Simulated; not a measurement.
**Relaxation of Te9W5**

All numbers below come from DFT PBE+D3(BJ), scalar-relativistic, plane waves, PAW. (420 eV cutoff, 2×2×2 k-mesh, Gaussian smearing of 0.01 eV, no spin polarisation)

What was changed: W on a Te site (Wyckoff letter f), charge +0, atoms relaxed at the host's cell.

Spin-orbit coupling is left out, which matters for the bands and energies of heavy elements.

In a supercell of 42 atoms the defect feels its periodic images, and the cell reads as a metal on the mesh, so a level in the gap can't be told from a carrier in the bands.

Spin polarisation was left out.

Command:

```bash
dft run input.yaml --threads 4 --pin off --max-ram 10240MiB --backend cpu --events-out ev --progress --plain --runs-dir out
```

Input:

```yaml
crystal:
  lattice:
    - [1.749949204, -9.093002796, 0.0]
    - [6.999796816, 6.062001864, 0.0]
    - [0.0, 0.0, 13.7428122787]
  atoms:
    - { symbol: W, position: [0.6666666667, 0.3333333333, 0.8828370351] }
    - { symbol: Te, position: [0.2380952381, 0.1904761905, 0.8828370351] }
    - { symbol: Te, position: [0.8095238095, 0.0476190476, 0.8828370351] }
    - { symbol: Te, position: [0.5238095238, 0.619047619, 0.8828370351] }
    - { symbol: Te, position: [0.0952380952, 0.4761904762, 0.8828370351] }
    - { symbol: Te, position: [0.380952381, 0.9047619048, 0.8828370351] }
    - { symbol: Te, position: [0.9523809524, 0.7619047619, 0.8828370351] }
    - { symbol: Te, position: [0.9047619048, 0.5238095238, 0.1171629649] }
    - { symbol: Te, position: [0.4761904762, 0.380952381, 0.1171629649] }
    - { symbol: Te, position: [0.0476190476, 0.2380952381, 0.1171629649] }
    - { symbol: Te, position: [0.7619047619, 0.8095238095, 0.1171629649] }
    - { symbol: Te, position: [0.3333333333, 0.6666666667, 0.1171629649] }
    - { symbol: Te, position: [0.619047619, 0.0952380952, 0.1171629649] }
    - { symbol: Te, position: [0.1904761905, 0.9523809524, 0.1171629649] }
    - { symbol: Te, position: [0.9047619048, 0.5238095238, 0.3828370351] }
    - { symbol: Te, position: [0.4761904762, 0.380952381, 0.3828370351] }
    - { symbol: Te, position: [0.0476190476, 0.2380952381, 0.3828370351] }
    - { symbol: Te, position: [0.7619047619, 0.8095238095, 0.3828370351] }
    - { symbol: Te, position: [0.3333333333, 0.6666666667, 0.3828370351] }
    - { symbol: Te, position: [0.619047619, 0.0952380952, 0.3828370351] }
    - { symbol: Te, position: [0.1904761905, 0.9523809524, 0.3828370351] }
    - { symbol: Te, position: [0.6666666667, 0.3333333333, 0.6171629649] }
    - { symbol: Te, position: [0.2380952381, 0.1904761905, 0.6171629649] }
    - { symbol: Te, position: [0.8095238095, 0.0476190476, 0.6171629649] }
    - { symbol: Te, position: [0.5238095238, 0.619047619, 0.6171629649] }
    - { symbol: Te, position: [0.0952380952, 0.4761904762, 0.6171629649] }
    - { symbol: Te, position: [0.380952381, 0.9047619048, 0.6171629649] }
    - { symbol: Te, position: [0.9523809524, 0.7619047619, 0.6171629649] }
    - { symbol: W, position: [0.6666666667, 0.3333333333, 0.25] }
    - { symbol: W, position: [0.2380952381, 0.1904761905, 0.25] }
    - { symbol: W, position: [0.8095238095, 0.0476190476, 0.25] }
    - { symbol: W, position: [0.5238095238, 0.619047619, 0.25] }
    - { symbol: W, position: [0.0952380952, 0.4761904762, 0.25] }
    - { symbol: W, position: [0.380952381, 0.9047619048, 0.25] }
    - { symbol: W, position: [0.9523809524, 0.7619047619, 0.25] }
    - { symbol: W, position: [0.9047619048, 0.5238095238, 0.75] }
    - { symbol: W, position: [0.4761904762, 0.380952381, 0.75] }
    - { symbol: W, position: [0.0476190476, 0.2380952381, 0.75] }
    - { symbol: W, position: [0.7619047619, 0.8095238095, 0.75] }
    - { symbol: W, position: [0.3333333333, 0.6666666667, 0.75] }
    - { symbol: W, position: [0.619047619, 0.0952380952, 0.75] }
    - { symbol: W, position: [0.1904761905, 0.9523809524, 0.75] }
  host:
    lattice:
      - [3.499898408, 0.0, 0.0]
      - [-1.749949204, 3.031000932, 0.0]
      - [0.0, 0.0, 13.7428122787]
    atoms:
      - { symbol: Te, position: [0.3333333333, 0.6666666667, 0.8828370351] }
      - { symbol: Te, position: [0.6666666667, 0.3333333333, 0.1171629649] }
      - { symbol: Te, position: [0.6666666667, 0.3333333333, 0.3828370351] }
      - { symbol: Te, position: [0.3333333333, 0.6666666667, 0.6171629649] }
      - { symbol: W, position: [0.3333333333, 0.6666666667, 0.25] }
      - { symbol: W, position: [0.6666666667, 0.3333333333, 0.75] }
basis:
  ecutwfc: 420
  xc_grid: 2
kpoints:
  mp_grid: { grid: [2, 2, 2], shift: [0.0, 0.0, 0.0] }
hamiltonian:
  xc: pbe
  dispersion: d3bj
scf:
  occupations: { method: gaussian, width: 0.01 }
output:
  forces: true
  stress: false
  eigenvalues: true
  charged_corrections:
    defect_position: [0.66666667, 0.33333333, 0.88283704]
    epsilon: [[20.4108, 0.0, 0.0], [0.0, 20.4108, 0.0], [0.0, 0.0, 11.9836]]
  write_density: true
  write_potential: true
  elf: true
  volumetric_format: npy
relax:
  adjacent_minimum: "off"
  f_tol: 0.025
  max_steps: 45
```

F is the free energy.

At step 3 the energy rises: a step can overshoot before the optimiser corrects it.

Steps:

```tsv
step	F − F(1) (eV)	largest force component (eV/Å)
1	0.0000	2.863
2	-0.6755	0.606
3	-0.5804	0.196
4	-0.7320	0.177
5	-0.7377	0.046
6	-0.7381	0.017
```

Relaxed structure:

```
CELL_PARAMETERS angstrom
1.74995 -9.09300 0.00000
6.99980 6.06200 0.00000
0.00000 0.00000 13.74281
ATOMIC_POSITIONS crystal
W 0.66667 0.33333 0.87116
Te 0.24138 0.19053 0.88561
Te 0.80947 0.05085 0.88561
Te 0.52498 0.61624 0.88525
Te 0.09126 0.47502 0.88525
Te 0.38376 0.90874 0.88525
Te 0.94915 0.75862 0.88561
Te 0.90133 0.52124 0.11586
Te 0.47876 0.38009 0.11586
Te 0.04819 0.23813 0.11565
Te 0.76187 0.81006 0.11565
Te 0.33333 0.66667 0.11601
Te 0.61991 0.09867 0.11586
Te 0.18994 0.95181 0.11565
Te 0.90615 0.52488 0.38229
Te 0.47512 0.38127 0.38229
Te 0.04793 0.23809 0.38157
Te 0.76191 0.80984 0.38157
Te 0.33333 0.66667 0.38103
Te 0.61873 0.09385 0.38229
Te 0.19016 0.95207 0.38157
Te 0.66667 0.33333 0.60821
Te 0.23745 0.18950 0.61842
Te 0.81050 0.04795 0.61842
Te 0.52422 0.61980 0.61923
Te 0.09558 0.47578 0.61923
Te 0.38020 0.90442 0.61923
Te 0.95205 0.76255 0.61842
W 0.66667 0.33333 0.25092
W 0.23809 0.19010 0.24846
W 0.80990 0.04798 0.24846
W 0.52465 0.61903 0.24833
W 0.09438 0.47535 0.24833
W 0.38097 0.90562 0.24833
W 0.95202 0.76191 0.24846
W 0.89089 0.51361 0.75353
W 0.48639 0.37729 0.75353
W 0.04824 0.23778 0.75240
W 0.76222 0.81046 0.75240
W 0.33333 0.66667 0.75283
W 0.62271 0.10911 0.75353
W 0.18954 0.95176 0.75240
```

The run converged. The run took 3.3 min on 4 threads of Oxide Virtual Turin-like Processor (Zen 5), on a shared host, peak memory 6.3 GiB.